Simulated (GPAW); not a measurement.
# Ti2GeC (P6_3/mmc) in GPAW: single point with LDA

Aim: the single point of Ti2GeC with LDA.

Program: GPAW 26.7.0. These are calculated values, not measurements. Logs are shortened: lines on timing, memory, paths and dates and some standing lists are left out, and cuts for length are marked. The log counts tension as positive stress, the text compression.

## 1. Starting point

The structure is hexagonal, space group P6_3/mmc (No. 194). The conventional cell has a = 3.087 Å, b = 3.087 Å, c = 12.916 Å, α = 90.00°, β = 90.00°, γ = 120.00°. Ge (site symmetry -6m2) has 6 Ti at 2.74 Å and 6 Ge at 3.09 Å as nearest neighbours. Around Ti (site symmetry 3m) lie 3 C at 2.12 Å. C (site symmetry -3m) has 6 Ti at 2.12 Å as nearest neighbours.

The cell is a database's computed one.

## 2. Single point, LDA

run.py reads:

```python
from ase import Atoms
from ase.dft.bandgap import bandgap
from ase.io import write
from ase.units import GPa
from gpaw import GPAW, PW

atoms = Atoms(['Ge', 'Ge', 'Ti', 'Ti', 'Ti', 'Ti', 'C', 'C'],
              cell=[[3.0872933698, 0.0, 0.0],
                    [-1.5436466849, 2.6736744872, 0.0],
                    [0.0, 0.0, 12.91561085]],
              scaled_positions=[[0.3333333333, 0.6666666667, 0.75],
                                [0.6666666667, 0.3333333333, 0.25],
                                [0.6666666667, 0.3333333333, 0.91065908],
                                [0.3333333333, 0.6666666667, 0.08934092],
                                [0.3333333333, 0.6666666667, 0.41065908],
                                [0.6666666667, 0.3333333333, 0.58934092],
                                [0.0, 0.0, 0.0],
                                [0.0, 0.0, 0.5]],
              pbc=True)

calc = GPAW(mode=PW(600),
            xc='LDA',
            kpts={'size': (8, 8, 2), 'gamma': True},
            occupations={'name': 'fermi-dirac', 'width': 0.05},
            nbands=58,
            maxiter=120,
            txt='gpaw.txt')
atoms.calc = calc
energy = atoms.get_potential_energy()
forces = atoms.get_forces()
stress = atoms.get_stress()
calc.write('gs.gpw')
write('result.traj', atoms)
print(f'Energy: {energy:.6f} eV')
print('Forces (eV/A):')
print(forces.round(4))
print('Stress (GPa):', (stress / GPa).round(3))
print('Fermi level:', round(calc.get_fermi_level(), 4), 'eV')
print(f'Gap: {bandgap(calc)[0]:.4f} eV, direct: {bandgap(calc, direct=True)[0]:.4f} eV')
```

Potentials or basis: the program's PAW data sets (release 1.2.1) made for this functional, pw.

On the command line:

```console
> OMP_NUM_THREADS=1 python run.py
```

gpaw.txt:

```text
__  _  _
 | _ |_)|_||  |
 |__||  | ||/\| - 26.7.0

Input parameters:
  mode=PW(ecut=600.0),
  kpts=MonkhorstPack(size=(8, 8, 2), gamma=True),
  maxiter=120,
  nbands=58,
  occupations=Occupations(name='fermi-dirac', width=0.05),
  xc=XC(name='LDA')

Diagonalizing LCAO Hamiltonian
Converting LCAO to pw mode

            Ti

         Ge

            Ti

       C
         Ti

            Ge

         Ti

       C

Atoms  # Å, Bohr magnetons
|   | symbol |         x |        y |         z |    initial magnetic moments |
|---|--------|-----------|----------|-----------|-----------------------------|
| 0 |     Ge | -0.000000 | 1.782450 |  9.686708 | ( 0.0000,  0.0000,  0.0000) |
| 1 |     Ge |  1.543647 | 0.891225 |  3.228903 | ( 0.0000,  0.0000,  0.0000) |
| 2 |     Ti |  1.543647 | 0.891225 | 11.761718 | ( 0.0000,  0.0000,  0.0000) |
| 3 |     Ti | -0.000000 | 1.782450 |  1.153893 | ( 0.0000,  0.0000,  0.0000) |
| 4 |     Ti | -0.000000 | 1.782450 |  5.303913 | ( 0.0000,  0.0000,  0.0000) |
| 5 |     Ti |  1.543647 | 0.891225 |  7.611698 | ( 0.0000,  0.0000,  0.0000) |
| 6 |      C |  0.000000 | 0.000000 |  0.000000 | ( 0.0000,  0.0000,  0.0000) |
| 7 |      C |  0.000000 | 0.000000 |  6.457805 | ( 0.0000,  0.0000,  0.0000) |

Unit cell  # Å
| periodic |         x |        y |         z |   lengths |     angles |
|----------|-----------|----------|-----------|-----------|------------|
|      yes |  3.087293 | 0.000000 |  0.000000 |  3.087293 |  90.000000 |
|      yes | -1.543647 | 2.673674 |  0.000000 |  3.087293 |  90.000000 |
|      yes |  0.000000 | 0.000000 | 12.915611 | 12.915611 | 120.000000 |

Number of symmetries: 12
Symmetry operations  # r_c * U_cc + t_c -> r_c
|    | kind |            matrix            |
|----|------|------------------------------|
|  0 |  σ   |  1, 1, 0,  0,-1, 0,  0, 0, 1 |
|  1 |  S6  |  1, 1, 0, -1, 0, 0,  0, 0,-1 |
|  2 |  E   |  1, 0, 0,  0, 1, 0,  0, 0, 1 |
|  3 |  C2  |  1, 0, 0, -1,-1, 0,  0, 0,-1 |
|  4 |  C2  |  0, 1, 0,  1, 0, 0,  0, 0,-1 |
|  5 |  C3  |  0, 1, 0, -1,-1, 0,  0, 0, 1 |
|  6 |  S6  |  0,-1, 0,  1, 1, 0,  0, 0,-1 |
|  7 |  σ   |  0,-1, 0, -1, 0, 0,  0, 0, 1 |
|  8 |  σ   | -1, 0, 0,  1, 1, 0,  0, 0, 1 |
|  9 |  i   | -1, 0, 0,  0,-1, 0,  0, 0,-1 |
| 10 |  C3  | -1,-1, 0,  1, 0, 0,  0, 0, 1 |
| 11 |  C2  | -1,-1, 0,  0, 1, 0,  0, 0,-1 |

BZ-sampling:
  Number of BZ points: 128
  Number of IBZ points: 20

  Monkhorst-Pack size: [8, 8, 2]
  Monkhorst-Pack shift: [0.0625, 0.0625, 0.25]

K-points  # in reciprocal-cell coordinates
|     |                                coordinates |     weight |
|-----|--------------------------------------------|------------|
|   0 | (  0.00000000,   0.00000000,   0.00000000) | 0.00781250 |
|   1 | (  0.00000000,   0.00000000,   0.50000000) | 0.00781250 |
|   2 | (  0.12500000,   0.00000000,   0.00000000) | 0.04687500 |
|   3 | (  0.12500000,   0.00000000,   0.50000000) | 0.04687500 |
|   4 | (  0.25000000,  -0.12500000,   0.00000000) | 0.04687500 |
|   5 | (  0.25000000,  -0.12500000,   0.50000000) | 0.04687500 |
|   6 | (  0.25000000,   0.00000000,   0.00000000) | 0.04687500 |
|   7 | (  0.25000000,   0.00000000,   0.50000000) | 0.04687500 |
|   8 | (  0.37500000,  -0.12500000,   0.00000000) | 0.09375000 |
|   9 | (  0.37500000,  -0.12500000,   0.50000000) | 0.09375000 |
| ... |                                            |            |
|  19 | (  0.50000000,   0.50000000,   0.50000000) | 0.02343750 |

Plane wave coefficients: 3580
Cutoff: 600.0 eV

Spin-components: 1 (collinear spins)
Bands:           58
Projectors:      44
Spin-degeneracy: 2
Datatype:        complex128

Parallelization:
  kpt:    1
  domain: 1
  band:   1

Density:
  Valence electrons: 64.0
  Components: 1
  Grid points: [18 18 75]
  Charge: 0.0  # |e|

Potential:
  Grid points: [18 18 75]

species:
  Ge:
    name:    Germanium
    Z:       32.0
    valence: 4
    core:    28
    charge:  0.0  # [|e|]
    compensation charges:
      type: gauss
      rc: 0.32  # [Å]
      lmax: 2
    cutoffs:
      filter: 1.77  # [Å]
      core: 3.42  # [Å]
    projectors
    | kind |    occ | energy [eV] | rcut [Å] |
    |------|--------|-------------|----------|
    |   4s |  2.000 |     -11.940 |    1.005 |
    |   4p |  2.000 |      -4.047 |    1.005 |
    |    s |        |      15.272 |    1.005 |
    |    p |        |      23.164 |    1.005 |
    |    d |        |       0.000 |    1.005 |

    Using partial waves for Ge as LCAO basis

  Ti:
    name:    Titanium
    Z:       22.0
    valence: 12
    core:    10
    charge:  0.0  # [|e|]
    compensation charges:
      type: gauss
      rc: 0.38  # [Å]
      lmax: 2
    cutoffs:
      filter: 2.23  # [Å]
      core: 1.02  # [Å]
    projectors
    | kind |    occ | energy [eV] | rcut [Å] |
    |------|--------|-------------|----------|
    |   3s |  2.000 |     -62.257 |    1.270 |
    |   4s |  2.000 |      -4.593 |    1.270 |
    |   3p |  6.000 |     -38.791 |    1.058 |
    |   4p |  0.000 |      -1.536 |    1.058 |
    |   3d |  2.000 |      -4.463 |    1.058 |
    |    d |        |      22.748 |    1.058 |

    Using partial waves for Ti as LCAO basis

  C:
    name:    Carbon
    Z:       6.0
    valence: 4
    core:    2
    charge:  0.0  # [|e|]
    compensation charges:
      type: gauss
      rc: 0.20  # [Å]
      lmax: 2
    cutoffs:
      filter: 1.14  # [Å]
      core: 1.14  # [Å]
    projectors
    | kind |    occ | energy [eV] | rcut [Å] |
    |------|--------|-------------|----------|
    |   2s |  2.000 |     -13.639 |    0.635 |
    |   2p |  2.000 |      -5.414 |    0.635 |
    |    s |        |      13.573 |    0.635 |
    |    p |        |      21.797 |    0.635 |
    |    d |        |       0.000 |    0.635 |

    Using partial waves for C as LCAO basis

Reference energy: -208769.036742  # eV

eigensolver:
  PPCG
  Converge bands: occupied
  niter=2

density mixing:
  MSR1-Mixer
  Pratt-step length: 0.05
  Maximum mixing coefficient: 0.75
  Old densities: 10
  SVD Regularization: 0.005
  Good broyden scale: 1.0
  Trust region scale: 1.0
  Backstep threshold: 4.0
  History deletion threshold: 6.0
  Fourier metric: weight=20.0, sigma=0.015

occupation numbers:
  Fermi-Dirac:
    width: 0.0500  # eV

poisson solver:
  ecut: 4800.0  # eV

xc functional:
  name: None

convergence criteria:
- Maximum [total energy] change in last 3 cyles: 0.0005 eV / valence electron
- Maximum integral of absolute [dens]ity change: 0.0001 electrons / valence electron
- Maximum integral of absolute [eigenst]ate change: 4e-08 eV^2 / valence electron
maximum number of iterations: 120

SCF iterations
|iter     | |      energy | eigst |  dens |
|---------|-|-------------|-------|-------|
|iter:   1| |  -74.849383 | +0.26 |       |
|iter:   2| |  -72.190901 | -1.56 | -0.98 |
|iter:   3| |  -67.891568 | -0.48 | -1.05 |
|iter:   4| |  -67.725865 | -1.71 | -1.56 |
|iter:   5| |  -68.137461 | -2.54 | -1.77 |
|iter:   6| |  -67.808203 | -2.81 | -1.53 |
|iter:   7| |  -67.679942 | -2.99 | -1.74 |
|iter:   8| |  -67.668874 | -3.79 | -2.20 |
|iter:   9| |  -67.667307c| -4.48 | -2.68 |
|iter:  10| |  -67.667185c| -5.49 | -3.23 |
|iter:  11| |  -67.667186c| -6.33 | -3.94 |
|iter:  12| |  -67.667183c| -7.05 | -4.03c|
|iter:  13| |  -67.667184c| -7.79c| -4.54c|

Converged in 13 steps
Energy contributions relative to reference atoms: (reference = -208769.036742)

Energy contributions:
  Kinetic:          64.854839
  Coulomb:         -64.202545
  Zero:              0.051766
  External:          0.000000
  Xc:              -68.349725
  Entropy:          -0.043038
  Spinorbit:         0.000000
  ----------------------------
  Free energy:     -67.688702
  Extrapolated:    -67.667184

dipole moment: (-6.128617, -10.615076, -25.638501)  # |e|*Ang

Fermi level: 9.461
Eigenvalues  # (at kpt = [0.000, 0.000, 0.000])
| band index |      eig [eV] | occ [0-2] |
|------------|---------------|-----------|
|          0 |       -46.813 |     2.000 |
|        ... |               |           |
|         21 |         4.708 |     2.000 |
|         22 |         6.172 |     2.000 |
|         23 |         6.832 |     2.000 |
|         24 |         6.832 |     2.000 |
|         25 |         6.870 |     2.000 |
|         26 |         6.870 |     2.000 |
[... 8 lines left out ...]
|         35 |        10.630 |     0.000 |
|         36 |        10.884 |     0.000 |
|        ... |               |           |
|         57 |        22.627 |     0.000 |

No gap
No difference between direct/indirect transitions

Forces  # eV/Ang
|        x |        y |        z |
|----------|----------|----------|
| -0.00000 | -0.00000 | -0.00001 |  # Ge   0
| -0.00000 |  0.00000 |  0.00001 |  # Ge   1
| -0.00000 |  0.00000 |  0.24538 |  # Ti   2
|  0.00000 |  0.00000 | -0.24538 |  # Ti   3
|  0.00000 |  0.00000 |  0.24533 |  # Ti   4
|  0.00000 |  0.00000 | -0.24533 |  # Ti   5
|  0.00000 | -0.00000 |  0.00000 |  # C    6
|  0.00000 |  0.00000 |  0.00000 |  # C    7

Stress tensor  # eV/Ang^3
|        x |         y |         z |
|----------|-----------|-----------|
| 0.054838 |  0.000000 |  0.000000 |
| 0.000000 |  0.054838 | -0.000000 |
| 0.000000 | -0.000000 |  0.048969 |

# Writing to gs.gpw (mode='')
```

Wall time 98 s (1 thread of Arm Neoverse V2, shared host); peak memory 0.27 GiB.

Results:

```yaml
Free_energy: -67.6887 eV
Pressure: -8.5 GPa
Largest_force: 0.245 eV/Å
Band_gap_on_the_k_mesh: none (metal or under the smearing width)
```

Forces in eV/Å, atoms in the order of the input:
```
Ge   0.000  0.000  0.000
Ge   0.000  0.000  0.000
Ti   0.000  0.000  0.245
Ti   0.000  0.000 -0.245
Ti   0.000  0.000  0.245
Ti   0.000  0.000 -0.245
C    0.000  0.000  0.000
C    0.000  0.000  0.000
```

Caveat: the cutoff is short for stress and forces, so pressures can be off by a GPa or more.

## 3. For comparison

An earlier run on the cell as given: functional PBEsol; potentials or basis PAW data sets generated in the run's folder for this functional; cutoff 800 eV; basis pw; k mesh 10 × 10 × 2; occupations fermi-dirac, width 0.05 eV; no spin polarisation.

* Pressure: -3.9 GPa
* Largest force: 0.217 eV/Å
* Band gap on the k mesh: none (metal or under the smearing width)
